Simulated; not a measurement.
**Trial inputs on GaN**

All trials start from this input:

```yaml
crystal:
  lattice:
    - [0.0, 2.2535006075, 2.2535006075]
    - [2.2535006075, 0.0, 2.2535006075]
    - [2.2535006075, 2.2535006075, 0.0]
  atoms:
    - { symbol: Ga, position: [0.0, 0.0, 0.0] }
    - { symbol: "N", position: [0.75, 0.75, 0.75] }
basis:
  ecutwfc: 420
kpoints:
  mp_grid: { grid: [6, 6, 6] }
hamiltonian:
  xc: pbe
scf:
  occupations: { method: gaussian, width: 0.1 }
output:
  forces: true
  stress: true
  eigenvalues: true
```

Command:

```bash
dft run input.yaml --threads 1 --pin off --max-ram 1331MiB --backend cpu --events-out ev --progress --plain --runs-dir out
```

The run converges in 6 SCF iterations on 16 irreducible k-points: pressure 4.99 GPa, gap on the sampled k-points 1.71 eV.

The inputs are trials, many of them unsound on purpose. Their numbers show the effect of the settings and aren't properties of the material. Each trial's input is given as a difference from the reference's; energies are extrapolated to zero smearing where there is one, and pressure is positive in compression.

Trial 1:

```diff
 crystal:
   lattice:
-    - [0.0, 2.2535006075, 2.2535006075]
-    - [2.2535006075, 0.0, 2.2535006075]
-    - [2.2535006075, 2.2535006075, 0.0]
+    - [2.2535006075, 0.0, 2.2535006075]
+    - [0.0, 2.2535006075, 2.2535006075]
+    - [2.2535006075, 2.2535006075, 0.0]
+  symmetry: { time_reversal: false }
 basis:
-  ecutwfc: 420
+  ecutwfc: 360
 kpoints:
-  mp_grid: { grid: [6, 6, 6] }
+  mp_grid: { grid: [2, 2, 2], shift: [0.5, 0.5, 0] }
 hamiltonian:
+  pseudopotentials: { kind: nc }
 scf:
+  mixing: { algorithm: broyden, beta: 0.16, preconditioner: none }
+  max_iter: 61
```

The program refuses the input:

```text
Error: inconsistent input (crystal.symmetry.time_reversal, crystal.symmetry.detect): time_reversal: false is refused where crystal.symmetry.detect is not typed false — with detection left on, false cannot take time reversal from the run: detection, or the section that takes its place, decides whether it is kept …
```

Next try, with these keys changed back:

```diff
 crystal:
   lattice:
-    - [2.2535006075, 0.0, 2.2535006075]
-    - [0.0, 2.2535006075, 2.2535006075]
-    - [2.2535006075, 2.2535006075, 0.0]
+    - [0.0, 2.2535006075, 2.2535006075]
+    - [2.2535006075, 0.0, 2.2535006075]
+    - [2.2535006075, 2.2535006075, 0.0]
```

The message stays the same; the change is kept.

Next try, with these keys changed back:

```diff
 crystal:
-  symmetry: { time_reversal: false }
```

The run converges in 12 SCF iterations on 3 irreducible k-points: pressure -15.22 GPa (unreliable at so low a cutoff), gap on the sampled k-points 5.07 eV. It warns that the cutoff lies under the recommended one, 1240 eV for these potentials; that the mesh lowers the symmetry.

Trial 2:

```diff
 crystal:
   atoms:
-    - { symbol: Ga, position: [0.0, 0.0, 0.0] }
+    - { symbol: Ga, position: [0.0, 0.0, 0.0], spin: 2.0 }
 kpoints:
-  mp_grid: { grid: [6, 6, 6] }
+  mp_grid: { grid: [4, 1, 4] }
 scf:
+  lower_state_search: "off"
+  eigensolver: { real_solve: false }
+  max_iter: 56
 output:
+  populations: true
+magnetization:
+  spin_polarized: true
```

The run converges in 15 SCF iterations on 7 irreducible k-points: energy 1.23 eV per atom above the reference, pressure 17.11 GPa, largest force 0.933 eV/Å, gap on the sampled k-points 1.37 eV, cell moment 0.00 μB. It warns that the starting moments were lost; that the mesh lowers the symmetry.

Trial 3:

```diff
 basis:
-  ecutwfc: 420
+  ecutwfc: 540
 kpoints:
-  mp_grid: { grid: [6, 6, 6] }
+  mp_grid: { grid: [4, 1, 2] }
 scf:
+  n_extra_bands: 12
+  max_iter: 40
+relax:
+  adjacent_minimum: "off"
+  f_tol: 0.006
+  max_steps: 5
```

The relaxation ends after 5 steps and 26 SCF iterations, 30.0 meV per atom in free energy under its start, at 11.44 Å³/atom: energy 1.47 eV per atom above the reference, pressure 17.72 GPa, largest force 0.003 eV/Å, gap on the sampled k-points 1.12 eV. It warns that the SCF threshold is loose for the stress; that the mesh lowers the symmetry.

Trial 4:

```diff
 basis:
-  ecutwfc: 420
+  ecutwfc: 370
 hamiltonian:
-  xc: pbe
+  xc: pw92
 scf:
-  occupations: { method: gaussian, width: 0.1 }
+  occupations: { method: gaussian, width: "0.02 Ry" }
+  algorithm: density_mixing
+  max_iter: 58
```

The run converges in 6 SCF iterations on 16 irreducible k-points: pressure -6.71 GPa, gap on the sampled k-points 1.72 eV. It warns that the cutoff lies under the recommended one, 420 eV for these potentials.

Trial 5:

```diff
 basis:
-  ecutwfc: 420
+  ecutwfc: 240
```

The run converges in 7 SCF iterations on 16 irreducible k-points: energy 1.66 eV per atom above the reference, pressure 21.66 GPa (unreliable at so low a cutoff), gap on the sampled k-points 1.29 eV. It warns that the cutoff lies under the recommended one, 420 eV for these potentials.

Trial 6:

```diff
 crystal:
   atoms:
-    - { symbol: Ga, position: [0.0, 0.0, 0.0] }
+    - { symbol: Ga, position: [0.0, 0.0, 0.0], spin: 3.0 }
 basis:
-  ecutwfc: 420
+  ecutwfc: "23 Ry"
 kpoints:
+  band_path: { path: [[0, 0, 0], [0.5, 0, 0], [0.5, 0.5, 0.5]], npoints: 8 }
 hamiltonian:
-  xc: pbe
+  xc: pbesol
 scf:
+  lower_state_search: "off"
 output:
+  populations: true
+magnetization:
+  spin_polarized: true
```

The run converges in 14 SCF iterations on 16 irreducible k-points: pressure -1.45 GPa, gap on the sampled k-points 1.64 eV, cell moment 0.00 μB. It warns that the cutoff lies under the recommended one, 420 eV for these potentials; that the starting moments were lost.

Trial 7:

```diff
+accuracy: high
+magnetization:
+  spin_polarized: true
+  initial_magnetization: 4.0
+  spin_locking: { lock_magnetization: hard }
```

The run converges in 9 SCF iterations on 16 irreducible k-points: energy 7.39 eV per atom above the reference, pressure 112 GPa, no gap, cell moment 4.00 μB. It warns that the SCF threshold is loose for the stress.

Trial 8:

```diff
 kpoints:
+  band_path: { path: [[0, 0, 0], [0.5, 0, 0], [0.5, 0.5, 0.5]], npoints: 4 }
 hamiltonian:
-  xc: pbe
+  xc: pw92
 scf:
+  eigensolver: { kind: davidson, full_accuracy: true }
+  convergence: { dr2_threshold: "1e-3 eV" }
+  max_iter: 60
```

The run converges in 6 SCF iterations on 16 irreducible k-points: pressure -6.53 GPa, gap on the sampled k-points 1.73 eV. It warns that the SCF threshold is loose for the forces; that the SCF threshold is loose for the stress.

Run times: 9 of the runs behind this (inputs of 2 atoms) needed 0.77 to 7.8 s of wall time each (median 3.9 s), on one thread (processor not recorded). Among them: PBE single point (5 runs), 0.77 to 5.1 s each; PBEsol single point, 6.5 s; PBE relaxation, 7.8 s. Each time covers all that its run computed. The program was a development build.
